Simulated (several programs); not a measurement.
# What each method gives for SrAlSiH (P3m1)

SrAlSiH (P3m1) from a database of computed structures, relaxed with r2SCAN in the unnamed code, was computed with several methods. Space group P3m1 (No. 156), trigonal; conventional cell a = 4.219 Å, c = 4.967 Å, 19.14 Å³ an atom. Sr is surrounded by 3 H at 2.50 Å and 6 Si at 3.30–3.67 Å; Al is surrounded by 1 H at 1.74 Å and 3 Si at 2.48 Å; Si is surrounded by 3 Al at 2.48 Å and 6 Sr at 3.30–3.67 Å; H is surrounded by 1 Al at 1.74 Å and 3 Sr at 2.50 Å. The values are computed, spin-unpolarised, and not measurements.

```xyz
4
Lattice="4.2187 0.0000 0.0000 -2.1093 3.6535 0.0000 0.0000 0.0000 4.9668" Properties=species:S:1:pos:R:3 pbc="T T T"
Sr    0.0000    0.0000    0.0021
Al    2.1093    1.2178    2.2821
Si    0.0000    2.4357    2.7472
H     2.1093    1.2178    0.5464
```

Gaps and times are for a single point on this cell; volume and bulk modulus come from each method's own relaxation or energy curve at fixed shape, which is too stiff where a cell has free coordinates or axes. Times are rough, from shared hosts (AMD EPYC 7B13; Arm Neoverse V1), and each method has its own mesh and cell size. A double dagger marks a value from a curve with shape and coordinates held. PM6 (MOPAC), PM7 (MOPAC) treat a cluster of cells at its zone centre, which samples few k points: where these miss a band edge, the gap comes out too large for that reason alone. Gaps from k meshes are read at a limited set of points (mesh, symmetry points, PBE's band edges), so each method's own least gap may be somewhat smaller. xTB and the PM methods were fitted mostly to molecules, and can miss a solid's gap by electronvolts. Minimal bases can be far off for gaps. Times of the plane-wave ladder aren't listed, since it ran on unlike processors and cards. GLLB-SC's gap includes the derivative discontinuity. G0W0 is at finite bands, cutoff and mesh. d marks a direct gap, i an indirect one (no mark: not told apart), a dash a value that wasn't computed or didn't pass its checks.

```
                              method              kind  gap (eV)  own volume (Å³/atom)  bulk modulus (GPa)  atoms computed  processor time
                              PBEsol         semilocal         –                 18.36                   –               4               –
light PBE (260 eV and a coarse mesh)  light plane-wave    0.67 i                19.32‡                 59‡               4           1.2 s
                                 PBE         semilocal    0.67 i                 19.16                 59‡               4               –
                         PM6 (MOPAC)    semi-empirical      3.82                     –                   –         cluster               –
                      PBE/SZV (CP2K)       small basis    1.07 i                20.76‡                 58‡               4               –
                         PM7 (MOPAC)    semi-empirical      4.12                     –                   –         cluster               –
                                 LDA         semilocal    0.56 i                 17.78                   –               4               –
                              r2SCAN         semilocal    0.89 i                 19.14                 63‡               4               –
                     PBE/DZVP (CP2K)       small basis    0.59 i                19.19‡                 61‡               4               –
                      GLLB-SC (GPAW)   model potential      1.61                     –                   –               4               –
                             PBE+SOC         semilocal    0.66 i                     –                   –               4               –
                                PBE0            hybrid    1.75 i                     –                   –               4               –
                               HSE06            hybrid    1.13 i                 19.01                   –               4               –
              PBE/single zeta (GPAW)       small basis    0.81 i                     –                   –               4               –
                            DDH-PBE0            hybrid    0.98 i                     –                   –               4               –
  G0W0@PBE (120 eV screening cutoff)         many-body      1.14                     –                   –               4               –
                           HSE06+SOC            hybrid    1.13 i                     –                   –               4               –
```

Against HSE06 (1.13 eV) and with closed or daggered gaps left aside, the nearest gap at the points sampled is that of HSE06+SOC (0.00 eV) and the farthest that of PM7 (MOPAC) (+2.99 eV). HSE06 is only a yardstick of convenience, and nearness to it can be luck.

Volumes against r2SCAN's: PBEsol -4.1 %, PBE +0.1 %, LDA -7.1 %, HSE06 -0.7 %.

Runs without a result: GFN1-xTB (tblite) (single point), GFN2-xTB (tblite) (single point).

Only the rows marked +SOC include spin-orbit coupling.
